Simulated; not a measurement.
## A point defect in C

These are results of DFT PBE+D3(BJ), scalar-relativistic, plane waves, PAW, not measurements. Run with 420 eV cutoff, 5×5×5 k-mesh, Gaussian smearing of 0.10 eV, no spin polarisation.

Host crystal, relaxed:

```
C
1.0
     2.46474    0.00000    0.00000
    -1.23237    2.13453    0.00000
     0.00000    0.00000    3.56743
C
2
Direct
  0.33333 0.66667 0.00000
  0.66667 0.33333 0.00000
```

Supercell of 18 atoms, rows in host cell vectors: 1 -1 1; 1 2 1; -2 -1 1. Atoms relax at the host's cell, keeping the symmetry that the supercell leaves at the site. The cell is small, so energies carry finite-size errors of tenths of an eV. The host is a metal. Atoms are taken from and returned to the elements' standard states.

The defect is an interstitial at (0.000, 0.000, 0.500) of the host cell.

```tsv
charge	E_f at the valence band top (eV)	moment (μB)	largest move (Å)	atoms near the site
0	0.00	0.00	0.03	6 C at 2.30 Å, 6 C at 2.31 Å
```

Which element is it? Judge by the nearest distance in charge 0 and covalent radii.
A. Li
B. Rb
C. H
D. N
E. P

A. The nearest neighbour is C at 2.30 Å, and the summed covalent radii with C are 1.07 Å for H, 2.04 Å for Li, 1.47 Å for N, 1.83 Å for P, 2.96 Å for Rb, so Li fits best. Bonds can miss such sums by a tenth of an ångström or more.

This form isn't the element's structure at ambient conditions.

Cost: 2 runs of about 0.81 core-minutes in all, on Arm Neoverse V2 (shared hosts).